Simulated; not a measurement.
Defect calculation, host BN

Method: DFT PBE+D3(BJ), scalar-relativistic, plane waves, PAW. Run with 420 eV cutoff, 3×3×3 k-mesh, Gaussian smearing of 0.01 eV, collinear spin in charge +1, -1 alone.

Host crystal, relaxed:

```
B N
1.0
     1.25306    0.72345    3.29488
    -1.25306    0.72345    3.29488
     0.00000   -1.44691    3.29488
B N
1 1
Cartesian
  0.0000 0.0000 9.8817
  0.0000 0.0000 3.2890
```

Supercell of 48 atoms, rows in host cell vectors: -3 2 2; -3 3 -1; -3 -1 3. Atoms relax at the host's cell, keeping the symmetry that the supercell leaves at the site. The cell is small, so energies carry finite-size errors of tenths of an eV. The host's Kohn–Sham gap is 4.16 eV. Atoms are taken from and returned to the elements' standard states. Charged cells are corrected for image charges with the computed static dielectric tensor (mean 5.4) and aligned with the host's potential at far atoms (alignment terms reach 0.62 eV). No band-filling term is added, and the Fermi level counts from the host's valence band top.

The defect is a foreign atom on a N site at (0.333, 0.333, 0.333) of the host cell.

```tsv
charge	E_f at the valence band top (eV)	over the neutral state (eV)	moment (μB)	largest move (Å)	atoms near the site
+1	6.50	-0.06	1.00	1.15	3 B at 1.92 Å, 1 B at 2.37 Å
0	6.56	0.00	0.00	1.08	2 B at 1.91 Å, 1 B at 1.92 Å, 1 B at 2.49 Å, 2 N at 2.83 Å
-1	10.70	4.13	0.93	1.20	2 B at 1.93 Å, 1 B at 1.94 Å, 1 B at 2.19 Å
```

Among the charges computed the stable one is +1 at the valence band top, changing to 0 at 0.06 eV, changing to -1 at 4.13 eV. In charge -1 the cell has partly filled bands: a level of the defect may be part filled, the carrier may sit in the host's bands, or levels may cross between the k points, so transitions that involve it are doubtful. Fractional moments come from partly filled bands of the small cell.

Q: Which element is it? Judge by the nearest distance in charge 0 and covalent radii.
A. As
B. Ru
C. Bi
D. Mg
E. Os

A: A. The nearest neighbour is B at 1.91 Å, and the summed covalent radii with B are 2.03 Å for As, 2.32 Å for Bi, 2.25 Å for Mg, 2.28 Å for Os, 2.30 Å for Ru, so As fits best. Bonds can miss such sums by a tenth of an ångström or more.

Wall-clock times, where recorded: PBE+D3(BJ) single point (48 atoms), 27 s on 4 threads of Arm Neoverse V2; PBE+D3(BJ) cell relaxation (2 atoms), 92 s on one thread of Intel Xeon Platinum 8259CL (Skylake/Cascade Lake); PBE+D3(BJ) relaxation (3 runs, 48 atoms), 5.8 to 12 min each on 4 threads of Arm Neoverse V1. Launch command of the longest: `dft run input.yaml --threads 4 --pin off --max-ram 8192MiB --backend cpu --events-out ev --progress --plain --runs-dir out`. This isn't a like-for-like benchmark. The machines were shared, so the times are rough. The program was a development build.
